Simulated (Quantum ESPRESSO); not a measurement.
# YZn: equation of state with PBE

YZn:

```
CELL_PARAMETERS angstrom
3.56000 0.00000 0.00000
0.00000 3.56000 0.00000
0.00000 0.00000 3.56000
ATOMIC_POSITIONS crystal
Y 0.00000 0.00000 0.00000
Zn 0.50000 0.50000 0.50000
```

| Property | Result |
| --- | --- |
| Program | Quantum ESPRESSO 7.5 |
| Task | equation of state |
| Functional | PBE |
| Potentials or basis | SSSP 1.3 efficiency PBE |
| Cutoff | 748 eV |
| Density cutoff | 5987 eV |
| k mesh | 8 × 8 × 8 |
| Occupations | fermi-dirac, width 0.05 eV |
| Spin | no spin polarisation |
| Mixing beta | 0.5 |
| Most SCF iterations | 120 |
| SCF threshold | 4e-10 Ry |

```json
{"Equilibrium volume": "22.94 Å³/atom", "Bulk modulus": "61 GPa", "Pressure derivative of the bulk modulus": "3.9"}
```

Energy against volume, from the lowest point:
| volume (Å³/atom) | energy (meV/atom) |
| --- | --- |
| 21.205 | 28.32 |
| 21.657 | 14.96 |
| 22.108 | 6.07 |
| 22.559 | 1.20 |
| 23.010 | 0.00 |
| 23.461 | 2.11 |
| 23.913 | 7.25 |

All runs of the series together: 3.6 min on 1 thread of Arm Neoverse V1, on a shared host.

PBE usually gives volumes a little too large and moduli too small. Zero-point motion and thermal expansion aren't in these numbers.
